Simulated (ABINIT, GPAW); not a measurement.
Given: the input of a run of GPAW 26.7.0 (ASE script) on B2W. Atoms were shifted at random by some hundredths of an Å from the given cell, which wasn't relaxed again for these runs. 

run.py

```python
from ase import Atoms
from ase.dft.bandgap import bandgap
from ase.io import write
from ase.units import GPa
from gpaw import GPAW, PW, setup_paths

setup_paths.insert(0, '.')

atoms = Atoms(['W', 'B', 'B'],
              cell=[[3.02, 0.0, 0.0],
                    [-1.51, 2.6153967194, 0.0],
                    [0.0, 0.0, 3.05]],
              scaled_positions=[[0.000767, 0.002751, -0.005845],
                                [0.658018, 0.329038, 0.505652],
                                [0.339009, 0.684828, 0.494881]],
              pbc=True)

calc = GPAW(mode=PW(800),
            xc='PBEsol',
            kpts={'size': (10, 10, 9), 'gamma': True},
            occupations={'name': 'fermi-dirac', 'width': 0.05},
            nbands=21,
            convergence={'density': 1e-05, 'energy': 1e-05},
            maxiter=150,
            txt='gpaw.txt')
atoms.calc = calc
energy = atoms.get_potential_energy()
forces = atoms.get_forces()
stress = atoms.get_stress()
calc.write('gs.gpw')
write('result.traj', atoms)
print(f'Energy: {energy:.6f} eV')
print('Forces (eV/A):')
print(forces.round(4))
print('Stress (GPa):', (stress / GPa).round(3))
print('Fermi level:', round(calc.get_fermi_level(), 4), 'eV')
print(f'Gap: {bandgap(calc)[0]:.4f} eV, direct: {bandgap(calc, direct=True)[0]:.4f} eV')
```

Potentials or basis: PAW data sets generated in the run's folder for this functional, pw.

Run with:

```bash
$ gpaw-setup -f PBEsol B W
$ OMP_NUM_THREADS=1 python run.py
```

**Question.** Translate it to ABINIT 10.8.3 (patched build). Potentials or basis there: PseudoDojo NC SR PBEsol v0.4.1 standard, cutoff 1034 eV.

**Answer.** As run (cutoffs and basis follow the program's own potentials, and thresholds, step limits or extra output files can differ):

File run.abi:

```
# Pseudopotentials
pp_dirpath "./"
pseudos "W.upf, B.upf"

# Structure
acell 5.7069728964 5.7069728963 5.7636646801
rprim
     1.0000000000     0.0000000000     0.0000000000
    -0.5000000000     0.8660254038     0.0000000000
     0.0000000000     0.0000000000     1.0000000000
ntypat 2
znucl 74 5
natom 3
typat 1 2 2
xred
     0.0007670000     0.0027510000    -0.0058450000
     0.6580180000     0.3290380000     0.5056520000
     0.3390090000     0.6848280000     0.4948810000
chkprim 0
chksymtnons 0
tolsym 1.0e-6

# Plane-wave basis
ecut 38.0

# k points
kptopt 1
ngkpt 10 10 9
nshiftk 1
shiftk 0.0 0.0 0.0

# Exchange and correlation
ixc -116133

# Bands and occupations
nband 14
occopt 3
tsmear 0.05 eV

# SCF cycle
nstep 100
tolvrs 1.0e-10

# Output
iomode 3
prtwf 0
prtden 0
prteig 0
prtebands 0
```

Potentials or basis: PseudoDojo NC SR PBEsol v0.4.1 standard.

Launch:

```bash
$ abinit run.abi > log 2>&1
```

Both were run:

|  | GPAW | ABINIT |
| --- | --- | --- |
| Pressure | 30.0 GPa | 31.1 GPa |
| Largest force | 1.055 eV/Å | 1.065 eV/Å |
| Energy over the undisturbed cell | 12.8 meV/atom | 12.9 meV/atom |

The cell lies far from this level's equilibrium.

Pressure is positive in compression.

Wall time with 3 atoms in the input: PBEsol single point in GPAW, 2 min, on one thread of Arm Neoverse V2. The hosts were shared, so the times are rough.
